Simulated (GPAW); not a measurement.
The system is SnSe.

```
CELL_PARAMETERS angstrom
0.00000 3.01000 3.01000
3.01000 0.00000 3.01000
3.01000 3.01000 0.00000
ATOMIC_POSITIONS crystal
Sn 0.00000 0.00000 0.00000
Se 0.50000 0.50000 0.50000
```

Measurements of this composition are mostly on another form, of space group No. 62.

| Item | Value |
| --- | --- |
| Program | GPAW 26.7.0 |
| Task | relaxation of cell and atoms |
| Functional | RPBE |
| Dispersion | D3(BJ) |
| Potentials or basis | the program's PAW data sets (release 1.2.1) made for this functional |
| Cutoff | 600 eV |
| Basis | pw |
| k mesh | 8 × 8 × 8 |
| Occupations | fermi-dirac, width 0.05 eV |
| Spin | no spin polarisation |

At the start: pressure -10.9 GPa; volume 27.27 Å³/atom.

How do energy, volume and symmetry change on relaxing?

Over 5 steps the energy falls by 208.4 meV/atom and the volume is 22.22 Å³/atom (-18.5 %); space group Fm-3m (No. 225, to 0.05 Å).

Step by step:
```
step  energy change (eV)  largest force (eV/Å)  pressure (GPa)  volume (Å³)
   1              0.0000                0.0000          -10.94        54.54
   2             -0.1375                0.0000           -9.65        52.41
   3             -0.3778                0.0000            5.31        41.98
   4             -0.4154                0.0000           -0.95        44.93
   5             -0.4169                0.0000           -0.06        44.44
```

Final structure:
```
Sn Se
1.0
     0.00000    2.81128    2.81128
     2.81128    0.00000    2.81128
     2.81128    2.81128    0.00000
Sn Se
1 1
Direct
  0.00000 0.00000 0.00000
  0.50000 0.50000 0.50000
```

Caveat: the real-space grid changes only in steps as the cell moves; the volume moved by over 15 % at a fixed basis, so the end points are rough; the volume moved by -19 % from the deposited cell, more than functionals usually miss.

The RPBE+D3(BJ) cell relaxation behind this (2 atoms in its input) took 94 s of wall time on one thread of Arm Neoverse V1. The host was shared with other jobs, which can slow a run.
